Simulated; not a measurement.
# NbB2 (P6/mmm): further runs

The runs below take NbB2 through single point, with PBEsol.

All numbers are computed with an electronic-structure code; they aren't measurements. Logs are shortened: lines on timing, memory, paths and dates and some standing lists are left out, and cuts for length are marked.

**1. The structure**

Symmetry: P6/mmm, No. 191, hexagonal system. Conventional cell: a = 3.086 Å, b = 3.086 Å, c = 3.306 Å, α = 90.00°, β = 90.00°, γ = 120.00°. Around Nb (site symmetry 6/mmm) lie 12 B at 2.43 Å. B (site symmetry -6m2) is surrounded by 3 B at 1.78 Å.

**2. Single point, PBEsol, 8.54 Å³/atom (volume scaled by 0.94)**

input.yaml reads:

```yaml
crystal:
  lattice:
    - [3.0230027315, 0.0, 0.0]
    - [-1.5115013657, 2.6179971612, 0.0]
    - [0.0, 0.0, 3.2385116754]
  atoms:
    - { symbol: Nb, position: [0.0, 0.0, 0.0] }
    - { symbol: B, position: [0.6666666667, 0.3333333333, 0.5] }
    - { symbol: B, position: [0.3333333333, 0.6666666667, 0.5] }
kpoints:
  mp_grid: { grid: [10, 10, 8] }
scf:
  occupations: { method: fermi_dirac, width: 0.05 }
hamiltonian:
  xc: pbesol
  pseudopotentials: { kind: all_electron, lapw: { basis_error: 0.001 } }
output:
  forces: true
  stress: true
  eigenvalues: true
```

Potentials or basis: all-electron LAPW, scalar-relativistic.

On the command line:

```sh
> dft run input.yaml --threads 2 --pin off --max-ram 8192MiB --backend cpu --events-out ev --progress --plain --runs-dir out
```

Standard output:

```text
Warning: RAYON_NUM_THREADS=2 ignored (pool sized by the plan → 2); use --threads N
LAPW: plane waves up to 9.047 Å⁻¹, error target 1.0e-3 eV per atom; small_component_spin mean_spin; B in spheres of 0.873 Å, 5 of its electrons in bands, Dirac shells []; Nb in spheres of 1.204 Å, 31 of its electrons in bands, Dirac shells [] (how accurate: hamiltonian.pseudopotentials.lapw.basis_error, Limitations)
Engine: dft, aarch64-unknown-linux-gnu
Pseudopotentials: kind: all_electron
Pseudopotential: Nb, LAPW, valence charge 31, lapw/all_electron/scalar/gaussian/Nb, Koelling and Harmon's equation, gaussian nucleus
Pseudopotential: B, LAPW, valence charge 5, lapw/all_electron/scalar/gaussian/B, Koelling and Harmon's equation, gaussian nucleus
Functional definition: PBEsol
  exchange = pbesol_x
  correlation = pbesol_c
Crystal: 3 atoms, lattice volume = 25.630 Å³
Basis set: ecut = 311.87187054554505 eV, 327 PW (Γ), exchange–correlation at level 2
Bands: 25, of which v1, the nominal top of the filled ones, is band 21 counted from 1 (20 counted from 0)
Symmetry: 24 space group operations
Space group: P6/mmm (ITA 191), of the structure as read, at distance tolerance 2.9e-5 Å
k-points: 70 of 800
Non-local potential: Nb, projectors of the file, none
Non-local potential: B, projectors of the file, none
Initial density: superposition of atomic densities (chi_scale 0.1, normalization cell, long waves kept (reshape's long-wave potential 0.00 eV rms))
Initial wavefunctions: plane waves of lowest kinetic energy (no species holds an atomic orbital)
Functional: x = pbesol(κ = 0.804, μ = 0.12345679012345678), c = pbesol(β = 0.046)
iter 1 solved again at ethr=2.28e-2 eV; its pass at ethr=1.00e-1 eV (dr2=9.35e0 eV) is discarded
SCF iter   1: F=—  HF=-105240.460590 eV  |F-HF|=—  |Δ(HF+E_count)|=         —  Δρ=1.42e-1  dr2=9.36e0  ethr=2.28e-2  ⟨swp⟩=2.0  Hψ=11226  notcnv=0
preconditioner: auto → none  [metal: Δε(μ)=0.031 eV  Ē_g=19.019 eV  σ=0.050 eV  W_gap=0.15  n_scr=8 (ndim 8)  ℏωp=30.2 eV  f_vac=0.000  D(μ)=0.95/eV (n_scr^D=8)  sad-step TF]
SCF iter   2: F=—  HF=-105237.460078 eV  |F-HF|=—  |Δ(HF+E_count)|=    3.00e0  Δρ=5.67e-2  dr2=1.52e0  ethr=2.28e-2  ⟨swp⟩=2.2  Hψ=4611  notcnv=0
iter 3 solved again at ethr=1.63e-4 eV; its pass at ethr=3.71e-3 eV (dr2=6.67e-2 eV) is discarded
SCF iter   3: F=—  HF=-105237.109893 eV  |F-HF|=—  |Δ(HF+E_count)|=   3.50e-1  Δρ=1.40e-2  dr2=6.68e-2  ethr=1.63e-4  ⟨swp⟩=2.0  Hψ=9283  notcnv=0
SCF iter   4: F=—  HF=-105237.072329 eV  |F-HF|=—  |Δ(HF+E_count)|=         —  Δρ=5.04e-3  dr2=4.26e-3  ethr=1.63e-4  ⟨swp⟩=2.9  Hψ=5334  notcnv=0
the basis was enlarged: its passes take 64.5 KiB over the memory plan, 2 of 2 planned eigensolver slots
SCF iter   5: F=—  HF=-105237.064783 eV  |F-HF|=—  |Δ(HF+E_count)|=   7.55e-3  Δρ=1.61e-3  dr2=3.56e-4  ethr=1.04e-5  ⟨swp⟩=2.9  Hψ=5212  notcnv=0
SCF iter   6: F=—  HF=-105237.064668 eV  |F-HF|=—  |Δ(HF+E_count)|=   1.16e-4  Δρ=2.80e-4  dr2=2.50e-5  ethr=8.69e-7  ⟨swp⟩=2.0  Hψ=4951  notcnv=0
SCF iter   7: F=—  HF=-105237.064642 eV  |F-HF|=—  |Δ(HF+E_count)|=   2.61e-5  Δρ=4.08e-5  dr2=6.50e-7  ethr=6.10e-8  ⟨swp⟩=2.3  Hψ=4972  notcnv=0
SCF iter   8: F=-105237.064641 eV  HF=-105237.064641 eV  |F-HF|=9.36e-9  |Δ(HF+E_count)|=   9.19e-7  Δρ=4.44e-6  dr2=7.39e-9  ethr=1.59e-9  ⟨swp⟩=3.0  Hψ=5101  notcnv=0
SCF 1 converged in 8 iterations: F = -105237.064641 eV  dr2 = 7.39e-9
SCF converged after 8 iterations
Free energy (F): -105237.064641 eV
Harris-Foulkes:  -105237.064641 eV  (|F-HF|=9.36e-9)
Internal energy: -105237.055137 eV  (E = F + TS)
E sigma→0 (E₀):  -105237.059889 eV
Entropy (-TS):   -0.009504 eV (-3.168 meV/atom)
Fermi energy:    21.569088 eV
--- Per-component energies (eV) ---
  E_band       = -5039.784061
  E_kinetic    = 108823.742228
  E_xc         = -3403.053561
  E_electrostatic = -210657.743804  (all electrons and nuclei)
  E_smearing   = -0.009504  (= −TS)
  E_closure    = 0.000000  (closes the sum)
  E_atoms      = -105209.714664  (free atoms, spherical and without spin; not in F)
  Σ components = -105237.064641   (vs F -105237.064641, Δ=0.00e0)
  Basis errors (estimates in eV, not in F): energy 4.8e-4 per atom: plane waves 4.4e-4 (2.4e-4 summed), levels above the bands 1.8e-42, relativity 1.2e-8, radial functions 3.8e-5, core shells 1.1e-11; eigenvalues (radial functions only) 3.1e-6; not estimated: angular momenta, meshes, grids; target (lapw.basis_error) 1.0e-3; muffin-tin radii B 0.873 Å, Nb 1.204 Å
--- Forces (eV/Å), atoms counted from 1 ---
  atom   1  Nb     0.00000000     0.00000000     0.00000000
  atom   2  B      0.00000000     0.00000000     0.00000000
  atom   3  B     -0.00000000    -0.00000000    -0.00000000
  max |Σ_I F_I| component: 3.70e-17 eV/Å
--- Stress (GPa, compression-positive) ---
       23.144896       0.000000      -0.000000
       -0.000000      23.144896      -0.000000
       -0.000000      -0.000000      18.743063
  P = ⅓ Tr σ = 21.6776 GPa (216.776 kbar)
--- Band table (eV; the first three rows and the last of 70) ---
  k-point 0: bands = ["-413.6067", "-321.7620", "-321.7363", "-321.7363", "-171.6160", "-171.6095", "-171.6095", "-171.5907", "-171.5907", "-151.1920", "-151.1740", "-33.9524", "-10.2145", "-9.6531", "-9.6531", "6.8641", "16.9289", "16.9937", "16.9937", "18.3743", "23.0360", "23.0360", "25.0344", "25.0344", "26.0979"]
  k-point 1: bands = ["-413.6067", "-321.7620", "-321.7363", "-321.7363", "-171.6160", "-171.6095", "-171.6095", "-171.5907", "-171.5907", "-151.1920", "-151.1740", "-33.9477", "-10.2882", "-9.6474", "-9.6474", "7.1465", "16.1235", "17.1800", "17.1800", "19.0856", "22.1004", "22.1004", "24.4387", "24.4387", "26.2976"]
  k-point 2: bands = ["-413.6067", "-321.7620", "-321.7363", "-321.7363", "-171.6160", "-171.6095", "-171.6095", "-171.5907", "-171.5907", "-151.1920", "-151.1740", "-33.9362", "-10.4617", "-9.6334", "-9.6334", "7.9120", "14.7383", "17.7323", "17.7323", "20.3240", "20.8345", "20.8345", "23.0531", "23.0531", "26.1500"]
  k-point 69: bands = ["-413.6067", "-321.7620", "-321.7363", "-321.7363", "-171.6160", "-171.6095", "-171.6095", "-171.5907", "-171.5907", "-151.1841", "-151.1818", "-33.7833", "-10.4307", "-10.3425", "-10.1642", "10.5473", "11.5183", "15.2441", "16.9485", "17.1590", "24.0682", "26.4478", "26.4770", "27.1558", "27.9629"]
```

It took 7.2 s on 2 threads of Arm Neoverse V1, shared host; peak memory 0.34 GiB.

What came out:

```
Free energy            : -105237.0646 eV
Pressure               : 21.7 GPa
Band gap on the k mesh : none (metal or under the smearing width)
```

**3. Single point, PBEsol, 8.73 Å³/atom (volume scaled by 0.96)**

input.yaml, as its differences from that of step 2:

```diff
@@ -2,5 +2,5 @@
   lattice:
-    - [3.0230027315, 0.0, 0.0]
-    - [-1.5115013657, 2.6179971612, 0.0]
-    - [0.0, 0.0, 3.2385116754]
+    - [3.0442921846, 0.0, 0.0]
+    - [-1.5221460923, 2.6364343684, 0.0]
+    - [0.0, 0.0, 3.2613188471]
   atoms:
```

Potentials or basis: all-electron LAPW, scalar-relativistic.

On the command line:

```sh
> dft run input.yaml --threads 2 --pin off --max-ram 8192MiB --backend cpu --events-out ev --progress --plain --runs-dir out
```

Wall time 7 s (2 threads of Arm Neoverse V1, shared host); peak memory 0.34 GiB.

Results (log left out):

```
Free energy            : -105237.1249 eV
Pressure               : 13.9 GPa
Band gap on the k mesh : none (metal or under the smearing width)
```

**4. Single point, PBEsol, 8.91 Å³/atom (volume scaled by 0.98)**

input.yaml, as its differences from that of step 3:

```diff
@@ -2,5 +2,5 @@
   lattice:
-    - [3.0442921846, 0.0, 0.0]
-    - [-1.5221460923, 2.6364343684, 0.0]
-    - [0.0, 0.0, 3.2613188471]
+    - [3.0652879665, 0.0, 0.0]
+    - [-1.5326439833, 2.654617249, 0.0]
+    - [0.0, 0.0, 3.283811412]
   atoms:
```

On the command line:

```sh
> dft run input.yaml --threads 2 --pin off --max-ram 8192MiB --backend cpu --events-out ev --progress --plain --runs-dir out
```

Wall time 6.8 s (2 threads of Arm Neoverse V1, shared host); peak memory 0.35 GiB.

Results (log left out):

```yaml
Free_energy: -105237.1599 eV
Pressure: 6.8 GPa
Band_gap_on_the_k_mesh: none (metal or under the smearing width)
```

**5. Single point, PBEsol, 9.09 Å³/atom**

input.yaml, as its differences from that of step 4:

```diff
@@ -2,5 +2,5 @@
   lattice:
-    - [3.0652879665, 0.0, 0.0]
-    - [-1.5326439833, 2.654617249, 0.0]
-    - [0.0, 0.0, 3.283811412]
+    - [3.086, 0.0, 0.0]
+    - [-1.543, 2.6725543961, 0.0]
+    - [0.0, 0.0, 3.306]
   atoms:
```

On the command line:

```sh
> dft run input.yaml --threads 2 --pin off --max-ram 8192MiB --backend cpu --events-out ev --progress --plain --runs-dir out
```

Wall time 7.1 s (2 threads of Arm Neoverse V1, shared host); peak memory 0.34 GiB.

It converged, with:

```
Free energy            : -105237.1721 eV
Pressure               : 0.4 GPa
Band gap on the k mesh : none (metal or under the smearing width)
```

**6. Single point, PBEsol, 9.27 Å³/atom (volume scaled by 1.02)**

input.yaml, as its differences from that of step 5:

```diff
@@ -2,5 +2,5 @@
   lattice:
-    - [3.086, 0.0, 0.0]
-    - [-1.543, 2.6725543961, 0.0]
-    - [0.0, 0.0, 3.306]
+    - [3.1064376817, 0.0, 0.0]
+    - [-1.5532188409, 2.6902539476, 0.0]
+    - [0.0, 0.0, 3.3278946778]
   atoms:
```

Potentials or basis: all-electron LAPW, scalar-relativistic.

On the command line:

```sh
> dft run input.yaml --threads 2 --pin off --max-ram 8192MiB --backend cpu --events-out ev --progress --plain --runs-dir out
```

Wall time 6.8 s (2 threads of Arm Neoverse V1, shared host); peak memory 0.34 GiB.

Results (log left out):

```
Free energy            : -105237.1635 eV
Pressure               : -5.4 GPa
Band gap on the k mesh : none (metal or under the smearing width)
```

**7. Single point, PBEsol, 9.45 Å³/atom (volume scaled by 1.04)**

input.yaml, as its differences from that of step 6:

```diff
@@ -2,5 +2,5 @@
   lattice:
-    - [3.1064376817, 0.0, 0.0]
-    - [-1.5532188409, 2.6902539476, 0.0]
-    - [0.0, 0.0, 3.3278946778]
+    - [3.1266099202, 0.0, 0.0]
+    - [-1.5633049601, 2.7077236186, 0.0]
+    - [0.0, 0.0, 3.349504989]
   atoms:
```

On the command line:

```sh
> dft run input.yaml --threads 2 --pin off --max-ram 8192MiB --backend cpu --events-out ev --progress --plain --runs-dir out
```

Wall time 6.8 s (2 threads of Arm Neoverse V1, shared host); peak memory 0.34 GiB.

Results (log left out):

| Item | Value |
| --- | --- |
| Free energy | -105237.1362 eV |
| Pressure | -10.6 GPa |
| Band gap on the k mesh | none (metal or under the smearing width) |

**8. Single point, PBEsol, 9.63 Å³/atom (volume scaled by 1.06)**

input.yaml, as its differences from that of step 7:

```diff
@@ -2,5 +2,5 @@
   lattice:
-    - [3.1266099202, 0.0, 0.0]
-    - [-1.5633049601, 2.7077236186, 0.0]
-    - [0.0, 0.0, 3.349504989]
+    - [3.14652517, 0.0, 0.0]
+    - [-1.573262585, 2.7249707309, 0.0]
+    - [0.0, 0.0, 3.3708399909]
   atoms:
```

On the command line:

```sh
> dft run input.yaml --threads 2 --pin off --max-ram 8192MiB --backend cpu --events-out ev --progress --plain --runs-dir out
```

It took 6.8 s on 2 threads of Arm Neoverse V1, shared host; peak memory 0.34 GiB.

Results (log left out):

* Free energy: -105237.0919 eV
* Pressure: -15.3 GPa
* Band gap on the k mesh: none (metal or under the smearing width)

**9. The reference run**

An earlier run on the cell as given: functional PBEsol; potentials or basis all-electron LAPW, scalar-relativistic; cutoff 299 eV (chosen from the basis error); basis error allowed 0.001 eV/atom; k mesh 10 × 10 × 8; occupations fermi-dirac, width 0.05 eV; no spin polarisation.

* Pressure: 0.4 GPa
* Band gap on the k mesh: none (metal or under the smearing width)
* Loewdin charges: Nb +0.61; B -0.29 e
